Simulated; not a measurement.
**A run on Al2Cu that went wrong**

The input below was meant for crystalline Al2Cu, with PBEsol, plane waves and PAW.

```yaml
crystal:
  lattice:
    - [7.7576727636, 0.0, 0.0]
    - [0.0, 7.7576727636, 0.0]
    - [0.0, 0.0, 5.4637918882]
  atoms:
    - { symbol: Al, position: [0.5, 0.0, 0.5] }
    - { symbol: Al, position: [0.0, 0.5, 0.5] }
    - { symbol: Cu, position: [0.0, 0.0, 0.0] }
basis:
  ecutwfc: 420
kpoints:
  mp_grid: { grid: [4, 4, 4] }
hamiltonian:
  xc: pbesol
scf:
  occupations: { method: gaussian, width: 0.1 }
  max_iter: 95
output:
  forces: true
  stress: true
  eigenvalues: true
```

Command:

```bash
dft run input.yaml --threads 1 --pin off --max-ram 2560MiB --backend cpu --events-out ev --progress --plain --runs-dir out
```

Output, shortened (HF is the Harris–Foulkes energy, dr2 the density residual in eV):

```text
Crystal: 3 atoms, lattice volume = 328.819 Å³
Basis set: ecut = 420 eV, 6391 PW (Γ), exchange–correlation on 108×108×80 points (8 copies of the dense FFT grid, shifted against one another)
Bands: 17, of which v1, the nominal top of the filled ones, is band 13 counted from 1 (12 counted from 0)
Symmetry: 16 space group operations
Space group: P4/mmm (ITA 123), of the structure as read, at distance tolerance 6.9e-5 Å
k-points: 18 of 64
PAW frozen core: Al, regenerated for the run's functional, and the local potential with it (the file was generated under x = pbe(κ = 0.804, μ = 0.2195), c = pbe(β = 0.0667))
PAW frozen core: Cu, regenerated for the run's functional, and the local potential with it (the file was generated under x = pbe(κ = 0.804, μ = 0.2195), c = pbe(β = 0.0667))
Initial density: superposition of atomic densities, corrected by the library's trained network
SCF iter   1: HF=-7628.191232 eV  Δρ=4.75e-3  dr2=3.67e-1
SCF iter   2: HF=-7628.084958 eV  Δρ=3.02e-3  dr2=3.74e-2
SCF iter   3: HF=-7628.121693 eV  Δρ=6.87e-3  dr2=1.05e-1  recentre
SCF iter   4: HF=-7628.102591 eV  Δρ=2.33e-3  dr2=1.65e-2
   ...
SCF iter   8: HF=-7628.112290 eV  Δρ=1.69e-5  dr2=2.44e-6
SCF iter   9: HF=-7628.112291 eV  Δρ=1.11e-5  dr2=3.70e-7
SCF iter  10: F=-7628.112291 eV  HF=-7628.112291 eV  Δρ=1.31e-6  dr2=1.12e-8
SCF 1 converged in 10 iterations: F = -7628.112291 eV  dr2 = 1.12e-8
SCF converged after 10 iterations
Free energy (F): -7628.112291 eV
E sigma→0 (E₀):  -7628.093670 eV
Entropy (-TS):   -0.037243 eV (-12.414 meV/atom)
Fermi energy:    -1.328265 eV
--- Forces (eV/Å), atoms counted from 1 ---
  atom   1  Al     0.00000000     0.00000000     0.00000000
  atom   2  Al    -0.00000000     0.00000000     0.00000000
  atom   3  Cu     0.00000000     0.00000000     0.00000000
--- Stress (GPa, compression-positive) ---
       -1.480587       0.000000       0.000000
        0.000000      -1.480587       0.000000
        0.000000       0.000000      -1.464664
  P = ⅓ Tr σ = -1.4753 GPa (-14.753 kbar)
```

Task: What is the cause?
A. Lattice vectors in bohr read as angstrom
B. Cartesian positions typed as fractional ones
C. An unconverged density accepted at the iteration limit
D. Fixed occupations on a metal
E. A total moment locked at a wrong value

Result: A. Every length is 1.89 times too long, so the atoms are nearly free. The cure is the vectors in angstrom.

The change to the input (which also takes the mesh and iteration limit of the reference run):

```diff
 crystal:
   lattice:
-    - [7.7576727636, 0.0, 0.0]
-    - [0.0, 7.7576727636, 0.0]
-    - [0.0, 0.0, 5.4637918882]
+    - [4.105182, 0.0, 0.0]
+    - [0.0, 4.105182, 0.0]
+    - [0.0, 0.0, 2.891313]
 kpoints:
-  mp_grid: { grid: [4, 4, 4] }
+  mp_grid: { grid: [10, 10, 14] }
 scf:
-  max_iter: 95
```

Result of the mended run: a pressure of -2.40 GPa, no gap. The faulty run's energy lay 3.28 eV per atom higher.

The mended run took 12 s on 1 thread of Intel(R) Xeon(R) Platinum 8259CL CPU @ 2.50GHz (Skylake/Cascade Lake), on a shared host, peak memory 0.47 GiB.